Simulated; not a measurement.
# BBr3 — field gradients at the nuclei

The cell is a structure deposited in the COD, taken as it stands.

```cif
data_BBr3
_symmetry_space_group_name_H-M 'P6_3/m'
_symmetry_Int_Tables_number 176
_cell_length_a 6.4304
_cell_length_b 6.4304
_cell_length_c 6.8466
_cell_angle_alpha 90.000
_cell_angle_beta 90.000
_cell_angle_gamma 120.000
loop_
_atom_site_label
_atom_site_type_symbol
_atom_site_symmetry_multiplicity
_atom_site_Wyckoff_symbol
_atom_site_fract_x
_atom_site_fract_y
_atom_site_fract_z
B B 2 c 0.3333 0.6667 0.2500
Br Br 6 h 0.0471 0.3631 0.2500
```

One atom of each set is listed.

Level of theory: DFT, PBE, plane waves and PAW, scalar-relativistic, 420 eV cutoff, Γ-centred 6×6×5 k-points, Fermi–Dirac smearing 0.01 eV.

C_Q = eQV_zz/h, which is 24.18 MHz for Q = 1 b and V_zz = 10²¹ V/m²; η = (V_xx − V_yy)/V_zz.

¹¹B: I = 3/2, Q = 40.59 mb; ⁸¹Br: I = 3/2, Q = 257.9 mb. Quadrupole moments are those of Pyykkö's year-2017 table.

(1) Which values are expected at the nuclei?

## Answers

(1) 

```
site  atoms     first shell  V_zz (10²¹ V/m²)     η  C_Q (MHz)
   B      2  3 Br at 1.90 Å              2.11  0.00       2.07
  Br      6   1 B at 1.90 Å              46.2  0.52        288
```

An axis of threefold or higher order runs through B, so V_zz lies along it and η is zero. At Br V_zz points along its bond to B (within 1°).

The run took 13 s of wall time (13 s of CPU time) and 0.5 GiB at its peak, on 1 thread of Arm Neoverse V2 (aarch64; 8 cores open to the job, memory cap 3.0 GiB, no GPU), a shared host with a load of 0.3 a core.
